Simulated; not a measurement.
## How settings move the results for LaHg

```xyz
2
Lattice="3.8370 0.0000 0.0000 0.0000 3.8370 0.0000 0.0000 0.0000 3.8370" Properties=species:S:1:pos:R:3 pbc="T T T"
La    1.9185    1.9185    1.9185
Hg    0.0000    0.0000    0.0000
```

Atoms are numbered in the order listed.

The cell is COD entry 1523850, as deposited and not checked against the literature; nothing was relaxed.

Spin–orbit coupling is left out, though it moves levels of the heavy atoms by tenths of an eV or more.

Computed with DFT, PBE, all-electron LAPW, scalar-relativistic.

Sampling and basis: a Γ-centred 11×11×11 k mesh, Fermi–Dirac smearing of 0.08 eV, basis error target 1 meV/atom, no spin polarisation. One setting is then changed at a time.

```tsv
filling	energy at zero smearing less the base's (meV/atom)	P (GPa)	cutoff chosen (eV)
Fermi–Dirac 0.08 eV (base)	0.0	3.53	163
tetrahedron	1.0	–	163
Gaussian 0.2 eV	0.1	3.54	163
Fermi–Dirac 0.01 eV	2.9	3.47	163
Fermi–Dirac 0.15 eV	-4.9	3.69	163
Fermi–Dirac 0.28 eV	-7.1	4.18	163
```

Run times: 6 timed runs behind this (inputs of 2 atoms) needed 15 to 32 s of wall time each (median 23 s), on one thread of Arm Neoverse V1 or Intel Xeon 6975P-C (Granite Rapids). The hosts were shared, and the program was a development build.
